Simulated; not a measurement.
Runs of the program on VSe2. Symmetry: P-3m1, No. 164, trigonal system. Conventional cell: a = 3.355 Å, b = 3.355 Å, c = 6.134 Å, α = 90.00°, β = 90.00°, γ = 120.00°. Se (site symmetry 3m) is surrounded by 3 V at 2.47 Å. Around V (site symmetry -3m) lie 6 Se at 2.47 Å.

| task | level | U | fixed moment (μB) | k mesh | smearing | hubbard projectors | double counting | atoms under strain | points for each segment of the path | gap on the mesh (eV) | pressure (GPa) | moment (μB) | largest force (eV/Å) |
| --- | --- | --- | --- | --- | --- | --- | --- | --- | --- | --- | --- | --- | --- |
| density of states | PBE+D3(BJ)+U | V d U = 1 eV | - | 9 × 9 × 5 | gaussian 0.01 eV | ortho-atomic (the default) | fll (the default) | - | - | none | 1.2 | (b) | (a) |
| elastic constants | PBE | - | - | 7 × 7 × 4 | fermi-dirac 0.05 eV | - | - | relaxed | - | none | 1.2 | 0.64 | - |
| single point | RPBE | - | - | 9 × 9 × 5 | gaussian 0.1 eV | - | - | - | - | none | 5.7 | 0.74 | 0.46 |
| phonons | PBE | - | - | 7 × 7 × 4 | fermi-dirac 0.05 eV | - | - | - | - | none | - | 0.65 | - |
| band structure | PBEsol+D3(BJ) | - | 2 | 9 × 9 × 5 | gaussian 0.1 eV | - | - | - | 14 | - | (c) | 2.00 | 0.47 |

Alike in all rows: potentials or basis built-in PAW; spin collinear, ferromagnetic start; cell as given; cutoff (eV) 420.

Task: Fill in the values left out.

Result: (a) 0.37; (b) 1.00; (c) -1.3.

Caveats: this functional lacks dispersion, which binds the layers, so the pressure and a relaxed spacing across them are unreliable (some runs); the PAW data sets come from PBE, with cores solved anew for the run's functional, which leaves a small shift of forces and pressure (some runs); the magnetic or orbital state may not be the lowest (some runs); elastic constants of metals need much finer meshes, so these are rough (some runs); the total moment is fixed, so each spin has its own Fermi level (some runs); the thresholds are loose for stress (some runs).

A k mesh can miss the band edges, and the runs leave out spin-orbit coupling on Se.

A gap of «none» marks a metal or a gap under the smearing width.

Timing: 5 timed runs behind this took 7.6 to 94 s of wall time each (median 37 s), on 2 threads of Arm Neoverse V2 or Intel Xeon Platinum 8488C (Sapphire Rapids). Among them: RPBE single point (3 atoms), 7.6 s; PBEsol+D3(BJ) band structure (3 atoms), 15 s; PBE phonon run, 38 s; PBE elastic-constant run (3 atoms), 94 s. Launch command: `dft run input.yaml --threads 2 --pin off --max-ram 5632MiB --backend cpu --events-out ev --progress --plain --runs-dir out`. This isn't a like-for-like benchmark. The hosts were shared, so the times are rough. The program was a development build.
